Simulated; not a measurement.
The system is YSi.

```
Y Si
1.0
     2.14330   -5.28377    0.00000
     2.14330    5.28377    0.00000
     0.00000    0.00000    3.83365
Y Si
2 2
Cartesian
  2.1433 -3.7977 0.9584
  2.1433 3.7977 2.8752
  2.1433 -0.7981 0.9584
  2.1433 0.7981 2.8752
```

The cell is a database's computed one.

* Program: an electronic-structure code
* Task: single point
* Functional: PBEsol
* Potentials or basis: built-in PAW
* Cutoff: 420 eV (not typed: the program's choice for these potentials)
* k mesh: 7 × 7 × 7
* Occupations: fermi-dirac, width 0.05 eV
* Spin: no spin polarisation

On this cell: pressure -2.7 GPa; largest force 0.069 eV/Å; band gap on the k mesh none (metal or under the smearing width).

The same run follows on a disturbed copy (atoms moved at random, drawn with an rms of 0.05 Å):

```
CELL_PARAMETERS angstrom
2.14330 -5.28377 0.00000
2.14330 5.28377 0.00000
0.00000 0.00000 3.83365
ATOMIC_POSITIONS crystal
Y 0.86599 0.14377 0.25064
Y 0.13414 0.86230 0.74376
Si 0.57721 0.43247 0.24338
Si 0.43081 0.58516 0.73582
```

Problem. What does the disturbed cell give?

Solution. The energy (extrapolated to zero smearing) moves by +5.5 meV/atom; pressure -2.4 GPa; largest force 0.427 eV/Å; band gap on the k mesh none (metal or under the smearing width).

Forces in eV/Å, atoms in the order of the input:
```
Y    0.029  0.316 -0.286
Y    0.241 -0.242  0.008
Si  -0.131 -0.245 -0.070
Si  -0.138  0.171  0.348
```

Stress tensor (GPa, compression positive):
```
-2.55 -0.20 -0.02
-0.20 -2.46 -0.01
-0.02 -0.01 -2.10
```

Caveats: the PAW data sets come from PBE, with cores solved anew for the run's functional, which leaves a small shift of forces and pressure.

Of two timed runs behind this (PBEsol single point; inputs of 4 atoms), the shorter took 2.5 s of wall time and the longer 10 s, on 2 threads of Arm Neoverse V2. Launch command: `dft run input.yaml --threads 2 --pin off --max-ram 5632MiB --backend cpu --events-out ev --progress --plain --runs-dir out`. The hosts were shared, and the program was a development build.
